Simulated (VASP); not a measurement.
Crystal: CaCl2.

```xyz
6
Lattice="6.4052 0.0000 0.0000 0.0000 6.4052 0.0000 0.0000 0.0000 4.1843" Properties=species:S:1:pos:R:3 pbc="T T T"
Ca    0.0000    0.0000    0.0000
Ca    3.2026    3.2026    2.0922
Cl    1.2605    5.1447    2.0922
Cl    1.9421    1.9421    0.0000
Cl    5.1447    1.2605    2.0922
Cl    4.4631    4.4631    0.0000
```

The cell comes from a database or a generator and needn't be the stable form of this composition.

* Program: VASP 6.6.1
* Task: relaxation of cell and atoms
* Functional: PBEsol
* Potentials or basis: VASP PAW PBE potentials, release 64 (Ca_sv, Cl)
* Cutoff: 600 eV
* k mesh: 4 × 4 × 7
* Occupations: fermi-dirac, width 0.05 eV
* Spin: no spin polarisation

At the start: pressure -0.9 GPa; volume 28.61 Å³/atom.

Where does the relaxation end?

Over 3 steps the energy falls by 2.4 meV/atom and the volume is 27.85 Å³/atom (-2.7 %); space group P4_2/mnm (No. 136, to 0.05 Å).

The path:
```csv
step,energy change (eV),largest force (eV/Å),pressure (GPa),volume (Å³)
1,0.0000,0.0485,-0.95,171.67
2,-0.0142,0.0018,-0.09,167.50
3,-0.0143,0.0031,0.00,167.10
```

Final structure:
```cif
data_structure
_symmetry_space_group_name_H-M 'P 1'
_symmetry_Int_Tables_number 1
_cell_length_a 6.3533
_cell_length_b 6.3533
_cell_length_c 4.1398
_cell_angle_alpha 90.000
_cell_angle_beta 90.000
_cell_angle_gamma 90.000
_cell_volume 167.10
loop_
_atom_site_label
_atom_site_type_symbol
_atom_site_fract_x
_atom_site_fract_y
_atom_site_fract_z
_atom_site_occupancy
Ca1 Ca 0.00000 0.00000 0.00000 1
Ca2 Ca 0.50000 0.50000 0.50000 1
Cl1 Cl 0.19651 0.80349 0.50000 1
Cl2 Cl 0.30349 0.30349 0.00000 1
Cl3 Cl 0.80349 0.19651 0.50000 1
Cl4 Cl 0.69651 0.69651 0.00000 1
```

Caveat: the PAW data sets were made with another functional, which shifts forces and pressure a little.

Cost: the PBEsol cell relaxation behind this (6 atoms in its input) took 4.2 min of wall time on one MPI rank of Intel Xeon Platinum 8375C (Ice Lake). Launch command: `mpirun -np 1 vasp_std > vasp.out`. The host was shared, so the time is rough.
